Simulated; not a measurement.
## ScBi, space group Fm-3m: a calculation of the elastic constants, step by step

With the DFT code, driven from Python.

Typed at the interpreter:
```pycon
>>> from dataclasses import replace
>>> import dft as az
>>> import numpy as np
>>> from pymatgen.core import Lattice, Structure
>>> from pymatgen.io.ase import AseAtomsAdaptor
>>> pmg_structure = Structure(
...     Lattice([[0.0, 3.01209732, 3.01209732], [3.01209732, 0.0, 3.01209732], [3.01209732, 3.01209732, 0.0]]),
...     ["Sc", "Bi"],
...     [
...         [0.5, 0.5, 0.5],
...         [0.0, 0.0, 0.0],
...     ],
... )
>>> xtal = az.Crystal.from_ase(AseAtomsAdaptor.get_atoms(pmg_structure))
>>> xtal.resolved().tree()["lattice"]
((0.0, 3.01209732, 3.01209732), (3.01209732, 0.0, 3.01209732), (3.01209732, 3.01209732, 0.0))
>>> setup = (
...     xtal.calculation()
...     .basis(510)
...     .occupations("gaussian", width=0.05)
...     .functional("LDA")
...     .kpoints(13, 13, 13)
... )
>>> # first bring the cell to zero stress
>>> rest = setup.relax(cell=True).run().lattice
>>> relaxed = az.Crystal(lattice=az.Lattice.of(rest.cell_ang))
>>> for site in rest.sites:
...     relaxed = relaxed.atom(site.symbol, site.position_frac)
...
>>> setup = replace(setup, crystal=relaxed)
>>> print("relaxed volume {:.3f} A^3".format(abs(np.linalg.det(rest.cell_ang))))
relaxed volume 50.697 A^3
>>> out = setup.elastic(az.ElasticMode.RELAXED_ION).run()
>>> elastic = out.elastic
>>> print("C_ij (GPa), Voigt order xx yy zz yz xz xy")
C_ij (GPa), Voigt order xx yy zz yz xz xy
>>> for row in elastic.c_gpa:
...     print(" ".join(f"{value:8.1f}" for value in row))
...
   162.2     23.3     23.3     -0.0     -0.0      0.0
    23.3    162.2     23.3     -0.0     -0.0      0.0
    23.3     23.3    162.2      0.0     -0.0      0.0
     0.0      0.0     -0.0     18.5     -0.0     -0.0
    -0.0      0.0      0.0     -0.0     18.5      0.0
    -0.0     -0.0     -0.0      0.0      0.0     18.5
>>> print("smallest eigenvalue of C:", round(elastic.stability.min_eigenvalue_gpa, 1), "GPa; tensor positive definite:", elastic.stability.min_eigenvalue_gpa > 0)
smallest eigenvalue of C: 18.5 GPa; tensor positive definite: True
>>> # averaged moduli need a positive definite tensor
>>> if elastic.stability.min_eigenvalue_gpa > 0:
...     for name, value in elastic.moduli.to_plain().items():
...         print(f"{name:14s} {value:9.3f}")
...
k_voigt_gpa       69.584
k_reuss_gpa       69.584
k_hill_gpa        69.584
g_voigt_gpa       38.885
g_reuss_gpa       26.211
g_hill_gpa        32.548
youngs_gpa        84.473
poisson            0.298
```

Caveats:
- A positive definite tensor excludes instabilities under uniform strain alone; phonons elsewhere in the zone can still be imaginary.
- Spin-orbit coupling, which matters for elements this heavy, is left out.
- This cell is a computed structure, which may not be the phase found in nature.
- Shear constants of a metal converge slowly with the k-point mesh and can be wrong in sign on a coarse one; the constants belong to the cell that was strained.
- Finished in 2.7 min on 1 thread of Arm Neoverse V2, on a shared host, peak memory 0.75 GiB.

(A comment or docstring line of the script was reworded after the run, the code is as it ran.)
